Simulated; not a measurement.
**Candidate structures of Na3N**

Theory: DFT, PBE, all-electron LAPW, scalar-relativistic.

Each cell is taken as listed (from a database or a relaxation; residual pressures are under 0.6 GPa and forces under 0.08 eV/Å), on meshes of about 0.2 Å⁻¹ spacing; energies are extrapolated to zero smearing, with no zero-point or thermal terms. Other structures, the observed one among them, may be missing from this set and lie lower. No run is spin-polarised.

Q: Order the structures by energy per atom, lowest first, and give the differences.
A.
Space group Fm-3m (No. 225). a = 6.285 Å, b = 6.285 Å, c = 6.285 Å, α = 90.00°, β = 90.00°, γ = 90.00°
```tsv
atom	site	symmetry	x	y	z
N	4a	m-3m	0.0000	0.0000	0.0000
Na	4b	m-3m	0.5000	0.0000	0.0000
Na	8c	-43m	0.2500	0.7500	0.7500
```
(D03 type, relaxed by us; 9×9×9 mesh on the primitive cell, smearing 0.03 eV, P = 0.0 GPa)
B.
Space group Pm-3m (No. 221). a = 4.725 Å, b = 4.725 Å, c = 4.725 Å, α = 90.00°, β = 90.00°, γ = 90.00°
| atom | site | symmetry | x | y | z |
| --- | --- | --- | --- | --- | --- |
| Na | 3d | 4/mm.m | 0.5000 | 0.0000 | 0.0000 |
| N | 1a | m-3m | 0.0000 | 0.0000 | 0.0000 |
(COD 4308277, measured; 6×6×6 mesh on the primitive cell, smearing 0.03 eV, P = 0.3 GPa)

A: B (0 meV/atom), A (238 meV/atom).

Time and hardware: of two timed runs behind this (inputs of 4 atoms), the shorter took 19 s of wall time and the longer 24 s, on one thread (processor not recorded). The program was a development build.
